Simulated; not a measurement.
Space group Pm-3m (No. 221). a = 3.194 Å, b = 3.194 Å, c = 3.194 Å, α = 90.00°, β = 90.00°, γ = 90.00°
| atom | site | symmetry | x | y | z |
| --- | --- | --- | --- | --- | --- |
| Sc | 1b | m-3m | 0.5000 | 0.5000 | 0.5000 |
| Ru | 1a | m-3m | 0.0000 | 0.0000 | 0.0000 |

Equation of state of this ScRu structure (not necessarily the ground state), with shape and atoms relaxed at each volume where symmetry leaves them free. It has no gap at any of these volumes. These are results of DFT r2SCAN, scalar-relativistic, plane waves, PAW, not measurements.

Cutoff 500 eV; k points 14×14×14 on the computed 2-atom cell (Γ-centred); Gaussian smearing, width 0.10 eV; no spin polarisation.

| V (Å³/atom) | E − E(largest V) (meV/atom) | P (GPa) |
| --- | --- | --- |
| 15.309 | 4.92 | 10.56 |
| 15.798 | -18.25 | 4.86 |
| 16.286 | -25.32 | -0.03 |
| 16.775 | -18.58 | -4.22 |
| 17.263 | 0.00 | -7.81 |

Q: Fit a third-order Birch–Murnaghan equation to E(V).

A: V0 = 16.28 Å³/atom, B0 = 151 GPa, B0' = 4.1.

Wall-clock times with 2 atoms in the input, where recorded: r2SCAN single point (4 runs), 8.7 to 9.3 s each; r2SCAN cell relaxation, 39 s. They ran on one thread (processor not recorded). Each time covers all that its run computed. The program was a development build.
